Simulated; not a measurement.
## Point defect: Ni on a Hf site in HfO2

The calculation used DFT PBE, scalar-relativistic, plane waves, PAW. Run with 420 eV cutoff, 2×2×2 k-mesh, shifted by half a step, Gaussian smearing of 0.01 eV, collinear spin.

Host crystal, relaxed:

```
Hf O
1.0
     5.16089    0.00000   -0.00537
     0.00000    5.21222    0.00000
    -0.89312    0.00000    5.27674
Hf O
4 8
Direct
  0.27573 0.45707 0.70837
  0.72427 0.95707 0.79163
  0.72427 0.54293 0.29163
  0.27573 0.04293 0.20837
  0.44918 0.74278 0.97666
  0.55082 0.24278 0.52334
  0.55082 0.25722 0.02334
  0.44918 0.75722 0.47666
  0.06713 0.32867 0.34840
  0.93287 0.82867 0.15160
  0.93287 0.67133 0.65160
  0.06713 0.17133 0.84840
```

Supercell of 48 atoms, rows in host cell vectors: 1 -1 1; -1 -1 -1; 1 1 -1. Atoms relax at the host's cell, keeping the symmetry that the supercell leaves at the site. The cell is small, so energies carry finite-size errors of tenths of an eV. The host's Kohn–Sham gap is 4.04 eV. Atoms are taken from and returned to the elements' standard states.

Spin-orbit coupling is left out, which matters for the bands and energies of heavy elements.

Defect: Ni on a Hf site at (0.276, 0.457, 0.708) of the host cell.

Task: What is the formation energy of the neutral defect?

Result: 11.05 eV.

Task: Does the neutral defect carry a moment, and how do its surroundings relax?

Result: It changes the cell's moment by 4.00 μB. The nearest neighbours before are 1 O at 2.05 Å, 1 O at 2.07 Å, 1 O at 2.15 Å, 1 O at 2.16 Å, 1 O at 2.17 Å, 2 O at 2.27 Å; after relaxation the atoms near the site are 1 O at 1.90 Å, 1 O at 1.99 Å, 1 O at 2.07 Å, 1 O at 2.18 Å, 1 O at 2.21 Å, 1 O at 2.36 Å, 1 O at 2.42 Å; the largest move is 0.11 Å.

Time and hardware: 5 of the runs behind this needed 16 s to 16 min of wall time each (median 34 s), on 1 to 4 threads of Arm Neoverse V1 or virtual AMD Turin (Zen 5), where recorded. Among them: PBE single point, 34 s on 4 threads; PBE relaxation, 16 min on 4 threads. Launch command of the longest: `dft run input.yaml --threads 4 --pin off --max-ram 10240MiB --backend cpu --events-out ev --progress --plain --runs-dir out`. This isn't a like-for-like benchmark. Some machines were shared, so the times are rough. The program was a development build.
